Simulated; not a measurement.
Calculated ¹⁷O NMR of the central transition for NaScSi2O6

Cell: a computed structure from the Materials Project (it need not be an observed phase), taken as it stands.

Space group C2/c (No. 15); a = 9.9986, b = 9.1545, c = 5.4213 Å, β = 107.61°.

```csv
site,Wyckoff,site symmetry,x,y,z
Na,4e,2,0.5000,0.8003,0.2500
Sc,4e,2,0.5000,0.3944,0.2500
Si,8f,1,0.7096,0.0867,0.2552
O9,8f,1,0.6508,0.0040,0.4758
O13,8f,1,0.6396,0.2468,0.1960
O17,8f,1,0.8818,0.9212,0.8545
```

One atom of each set is listed; the run and its k-mesh use a cell of 20 atoms with edges of 6.78, 6.78, 5.42 Å.

Computed with an electronic-structure code: DFT, r2SCAN, plane waves and PAW, scalar-relativistic, 500 eV cutoff, Γ-centred 3×3×4 k-points, Fermi–Dirac smearing 0.02 eV.

¹⁷O has I = 5/2 and Q = -25.58 mb (Pyykkö 2018); at 18.8 T its Larmor frequency is ν₀ = 108.6 MHz. Only the quadrupole interaction is simulated: positions count from each site's isotropic chemical shift, and J coupling is left out, as are shift anisotropy and dipolar coupling, which fast spinning averages.

(1) Simulate the second-order pattern (fast magic-angle spinning, Gaussian broadening 0.08 kHz) of site O9 (2 Si at 1.67 Å, angle 141°; also 2 Na at 2.48–3.01 Å).

Answers

(1) The calculation gives C_Q = -5.71 MHz and η = 0.13, so ν_Q = 0.857 MHz and the centre of gravity lies at -16.7 ppm (-1.81 kHz).

| offset (kHz) | height |
| --- | --- |
| -4.716 | 0 |
| -4.572 | 1 |
| -4.428 | 6 |
| -4.283 | 6 |
| -4.139 | 6 |
| -3.994 | 6 |
| -3.850 | 6 |
| -3.705 | 7 |
| -3.561 | 7 |
| -3.417 | 7 |
| -3.272 | 7 |
| -3.128 | 8 |
| -2.983 | 29 |
| -2.839 | 57 |
| -2.694 | 84 |
| -2.550 | 62 |
| -2.406 | 51 |
| -2.261 | 47 |
| -2.117 | 44 |
| -1.972 | 43 |
| -1.828 | 43 |
| -1.684 | 43 |
| -1.539 | 45 |
| -1.395 | 47 |
| -1.250 | 51 |
| -1.106 | 58 |
| -0.961 | 72 |
| -0.817 | 100 |
| -0.673 | 73 |
| -0.528 | 47 |
| -0.384 | 1 |
| -0.239 | 0 |

At O9 V_zz runs parallel to the line that joins its two neighbours (within 4°).

At this cell the r2SCAN pressure is -5 GPa, so with r2SCAN the cell would shrink if it were relaxed. The entry's cell may itself be off. The largest force is 0.4 eV/Å, so the atoms aren't at the calculated equilibrium and relaxing them would move these values.

Hardware: 1 thread of Arm Neoverse V1 (aarch64; 8 cores open to the job, memory cap 2.5 GiB, no GPU), a shared host with a load of 0.7 a core. Wall time 64 s, CPU time 64 s, peak memory 1 GiB.
